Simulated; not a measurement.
# Nb in place of V: VH2 and NbH2

All numbers below come from an electronic-structure code, DFT PBE, scalar-relativistic, plane waves, PAW. Settings: cutoff 420 eV, Γ-centred meshes spaced at most about 0.3 Å⁻¹, and about 0.25 Å⁻¹ or finer for metals (2π included), Gaussian smearing. No spin polarisation.

Formation energies are uncorrected and refer to the elements' standard structures at the same level (H₂ as a molecule).

VH2 in the fluorite type (Fm-3m (No. 225); COD) has a = 4.210 Å, 6.22 Å³/atom, shortest distance 1.82 Å (V–H), formation energy -0.21 eV/atom, no gap on its mesh:

Space group Fm-3m (No. 225). a = 4.210 Å, b = 4.210 Å, c = 4.210 Å, α = 90.00°, β = 90.00°, γ = 90.00°
```tsv
atom	site	symmetry	x	y	z
V	4a	m-3m	0.0000	0.0000	0.0000
H	8c	-43m	0.2500	0.2500	0.7500
```

**Question.** Predict cell, gap and energy of NbH2 in the same type.

**Answer.** NbH2 (COD) has a = 4.560 Å, 7.90 Å³/atom, shortest distance 1.97 Å (Nb–H), formation energy -0.24 eV/atom, no gap on its mesh. The volume per atom changes by +27.1 % and the formation energy by -0.04 eV/atom (from unrounded values). The covalent radius goes from 1.53 Å (V) to 1.64 Å (Nb), a change of +0.11 Å, and the nearest contact of that site goes from 1.82 Å (V–H) to 1.97 Å (Nb–H); the electronegativity goes from 1.63 to 1.60.

```yaml
crystal:
  lattice:
    - [0.00000, 2.27999, 2.27999]
    - [2.27999, 0.00000, 2.27999]
    - [2.27999, 2.27999, 0.00000]
  atoms:
    - { symbol: Nb, position: [0.00000, 0.00000, 0.00000] }
    - { symbol: H, position: [0.25000, 0.25000, 0.25000] }
    - { symbol: H, position: [0.75000, 0.75000, 0.75000] }
```

With hydrogen, zero-point motion can shift formation energies by some tens of meV/atom. A negative formation energy doesn't yet make a cell stable against other compositions.
